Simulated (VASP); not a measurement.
**YSb: single point with PBE**

The system is YSb.

```xyz
2
Lattice="0.0000 2.9932 2.9932 2.9932 0.0000 2.9932 2.9932 2.9932 0.0000" Properties=species:S:1:pos:R:3 pbc="T T T"
Y     2.9932    2.9932    2.9932
Sb    0.0000    0.0000    0.0000
```

```yaml
Program: VASP 6.6.1
Task: single point
Functional: PBE
Potentials_or_basis: VASP PAW PBE potentials, release 64 (Y_sv, Sb)
Cutoff: 520 eV
k_mesh: 12 × 12 × 12
Occupations: gaussian, width 0.1 eV
Spin: no spin polarisation
```

* Pressure: 8.0 GPa
* Band gap on the k mesh: none (metal or under the smearing width)

Levels at points of the mesh, in eV from the Fermi level:
```
           k point  band 4  band 5  band 6  band 7  band 8  band 9  band 10  band 11  band 12  band 13
(0.00, 0.00, 0.00)  -22.50  -10.20    0.96    0.96    0.96    1.10     1.10     1.10     1.84     1.84
(0.50, 0.00, 0.00)  -22.50   -8.41   -4.49   -1.92   -1.92    3.17     3.17     3.51     3.60     6.50
(0.50, 0.50, 0.00)  -22.55   -8.88   -3.00   -0.64   -0.64   -0.64     2.79     3.43     3.95     3.95
```

It took 83 s on 1 thread of AMD EPYC 7R43 64-Core Processor (Zen 3) (shared host), peak memory 0.19 GiB.

Spin-orbit coupling is left out, which matters for the levels of Sb.
